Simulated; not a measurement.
**A vibration from a frozen displacement in CaF2**

All numbers below come from DFT r2SCAN, scalar-relativistic, plane waves, PAW. Cutoff 500 eV, Γ-centred 8×8×8 k-points, Gaussian smearing of 0.05 eV. No spin polarisation. Energies are free energies at this smearing, counted from the undisturbed cell; pressure is positive in compression.

Reference structure (as given, not relaxed at this level; it stands at -1.1 GPa):

```
Ca F
1.0
     0.00000    2.73125    2.73125
     2.73125    0.00000    2.73125
     2.73125    2.73125    0.00000
Ca F
1 2
Cartesian
  0.0000 0.0000 0.0000
  1.3656 1.3656 1.3656
  4.0969 4.0969 4.0969
```

Every Ca atom is moved by x along the Cartesian unit vector (0.577, 0.577, 0.577); the cell and all other atoms stay fixed. The cell's volume is 40.75 Å³; the moved atoms weigh 40.078 u together and the others 37.997 u. Some rows repeat others by symmetry and weren't run.

| x (Å) | ΔE (meV/cell) | total force on the moved atoms along the move (eV/Å) | pressure (GPa) |
| --- | --- | --- | --- |
| -0.2000 | 99.45 | 1.0692 | 0.6253 |
| -0.1750 | 74.81 | 0.9045 | 0.2067 |
| -0.1500 | 54.13 | 0.7526 | -0.1509 |
| -0.1250 | 37.10 | 0.6112 | -0.4496 |
| -0.1000 | 23.49 | 0.4787 | -0.6915 |
| -0.0750 | 13.10 | 0.3532 | -0.8780 |
| -0.0500 | 5.79 | 0.2326 | -1.0106 |
| -0.0250 | 1.44 | 0.1155 | -1.0898 |
| 0.0000 | 0.00 | 0.0000 | -1.1162 |
| 0.0250 | 1.44 | -0.1155 | -1.0898 |
| 0.0500 | 5.79 | -0.2326 | -1.0106 |
| 0.0750 | 13.10 | -0.3532 | -0.8780 |
| 0.1000 | 23.49 | -0.4787 | -0.6915 |
| 0.1250 | 37.10 | -0.6112 | -0.4496 |
| 0.1500 | 54.13 | -0.7526 | -0.1509 |
| 0.1750 | 74.81 | -0.9045 | 0.2067 |
| 0.2000 | 99.45 | -1.0692 | 0.6253 |

Problem. What frequency belongs to this motion?

Solution. The force constant is k = −dF/dx = 4.621 eV/Å², from the parabola through x = -0.0250, 0 and 0.0250. In every cell the moved atoms swing against the rest, so the mass is μ = m₁m₂/(m₁ + m₂) = 19.505 u, and ν̃ = 521.5 cm⁻¹ × √(|k|/μ) = 254 cm⁻¹, at this cell's pressure of -1.1 GPa. To first order in x, and within 1 %, the force on every atom lies along the move and, within each of the two groups, in proportion to the atom's mass, so this is itself a mode at the zone centre of this cell, taken without macroscopic field (the transverse frequency in a polar insulator).

Problem. How far does the harmonic law reach?

Solution. At x = -0.200 Å, kx²/2 = 92.42 meV against the computed 99.45 meV (+7.6 %): the well is still close to harmonic there.

Problem. The pressure changes with x². What does that say about the frequency under compression?

Solution. With E = k(V)x²/2, k ∝ V^(−2γ) and x scaling with the cell as V^(1/3), P − P0 = −∂E/∂V = (2γ − 2/3) ΔE/V. At x = 0.0500 Å, V(P − P0) = 40.75 × 0.10563 / 160.2 eV = 26.86 meV and ΔE = 5.79 meV, so γ = 1/3 + V(P − P0)/(2ΔE) = 2.65. This is the Grüneisen parameter of the motion under uniform scaling of the cell: shrinking the cell evenly by 1 % in volume raises the frequency by about 2.65 %.

Cost: 9 of the runs behind this (r2SCAN single point; inputs of 3 atoms) needed 2.6 to 16 s of wall time each (median 13 s), on one thread of Arm Neoverse V2 or Intel Xeon at 2.5 GHz (Skylake/Cascade Lake). Launch command: `dft run input.yaml --threads 1 --pin off --max-ram 2560MiB --backend cpu --events-out ev --progress --plain --runs-dir out`. The hosts were shared, so the times are rough. The program was a development build.
